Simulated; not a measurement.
**Li$_{3}$Hg under compression and expansion**

```yaml
crystal:
  lattice:
    - [0.00000, 3.28050, 3.28050]
    - [3.28050, 0.00000, 3.28050]
    - [3.28050, 3.28050, 0.00000]
  atoms:
    - { symbol: Li, position: [0.25000, 0.25000, 0.25000] }
    - { symbol: Li, position: [0.75000, 0.75000, 0.75000] }
    - { symbol: Li, position: [0.50000, 0.50000, 0.50000] }
    - { symbol: Hg, position: [0.00000, 0.00000, 0.00000] }
```

The cell comes from COD entry 1539517, which wasn't checked; take it as a given geometry. It is an old determination, and later ones may differ.

No spin–orbit coupling, which matters for the heavy atoms here.

Levels of theory: DFT, LDA, all-electron LAPW, scalar-relativistic; DFT, LDA, PAW with the program's default frozen-core files, scalar-relativistic.

For LAPW: a Γ-centred 10×10×10 k mesh, Fermi–Dirac smearing of 0.08 eV, basis error target 0.5 meV/atom, no spin polarisation. PAW takes a cutoff of 420 eV at this cell (files made with PBE, cores remade for this functional). The runs share mesh, smearing and spin set-up. Plane-wave (PAW) pressures include the program's estimate of the Pulay term.

The cell above is scaled evenly, with fractional coordinates and shape held.

```json
{"V/V(cell)": "0.9400", "V (Å³/atom)": "16.593", "P, LAPW (GPa)": "-1.54", "P, PAW (GPa)": "-1.55"}
{"V/V(cell)": "0.9600", "V (Å³/atom)": "16.946", "P, LAPW (GPa)": "-2.05", "P, PAW (GPa)": "-2.07"}
{"V/V(cell)": "0.9800", "V (Å³/atom)": "17.299", "P, LAPW (GPa)": "-2.51", "P, PAW (GPa)": "-2.53"}
{"V/V(cell)": "0.9900", "V (Å³/atom)": "17.475", "P, LAPW (GPa)": "-2.72", "P, PAW (GPa)": "-2.74"}
{"V/V(cell)": "1.0000", "V (Å³/atom)": "17.652", "P, LAPW (GPa)": "-2.92", "P, PAW (GPa)": "-2.93"}
{"V/V(cell)": "1.0100", "V (Å³/atom)": "17.828", "P, LAPW (GPa)": "-3.11", "P, PAW (GPa)": "-3.12"}
{"V/V(cell)": "1.0200", "V (Å³/atom)": "18.005", "P, LAPW (GPa)": "-3.28", "P, PAW (GPa)": "-3.30"}
{"V/V(cell)": "1.0400", "V (Å³/atom)": "18.358", "P, LAPW (GPa)": "-3.61", "P, PAW (GPa)": "-3.62"}
{"V/V(cell)": "1.0600", "V (Å³/atom)": "18.711", "P, LAPW (GPa)": "-3.89", "P, PAW (GPa)": "-3.90"}
```

Time and hardware: 17 timed runs behind this (inputs of 4 atoms) took 2.5 to 19 s of wall time each (median 9 s), on one thread of Intel Xeon 6975P-C (Granite Rapids). Launch command: `dft run input.yaml --threads 1 --pin off --max-ram 4096MiB --backend cpu --events-out ev --progress --plain --runs-dir out`. The hosts were shared, and the program was a development build.
